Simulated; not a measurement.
Space group R-3m:H (No. 166). a = 3.085 Å, b = 3.085 Å, c = 17.023 Å, α = 90.00°, β = 90.00°, γ = 120.00°
```tsv
atom	site	symmetry	x	y	z
Cu	3a	-3m	0.0000	0.0000	0.0000
Rh	3b	-3m	0.6667	0.3333	0.8333
O	6c	3m	0.3333	0.6667	0.7739
```

Equation of state of this CuRhO$_{2}$ structure (not necessarily the ground state), with shape and atoms relaxed at each volume where symmetry leaves them free. Computed with DFT r2SCAN, scalar-relativistic, plane waves, PAW.

Settings: cutoff 500 eV, Γ-centred mesh 12×12×12 on the computed 4-atom cell, Gaussian smearing of 0.02 eV; no spin polarisation.

| V (Å³/atom) | E − E(largest V) (meV/atom) | P (GPa) | gap on mesh (eV) |
| --- | --- | --- | --- |
| 10.994 | 4.31 | 11.96 | 1.09 |
| 11.345 | -14.72 | 5.58 | 1.06 |
| 11.696 | -20.68 | 0.00 | 1.02 |
| 12.047 | -15.27 | -4.83 | 0.98 |
| 12.398 | 0.00 | -9.01 | 0.93 |

Problem. Fit a third-order Birch–Murnaghan equation to E(V).

Solution. V0 = 11.70 Å³/atom, B0 = 173 GPa, B0' = 3.7.

Cost: 5 runs of about 10 core-minutes in all, on AMD EPYC 7R43 (Zen 3) (shared hosts).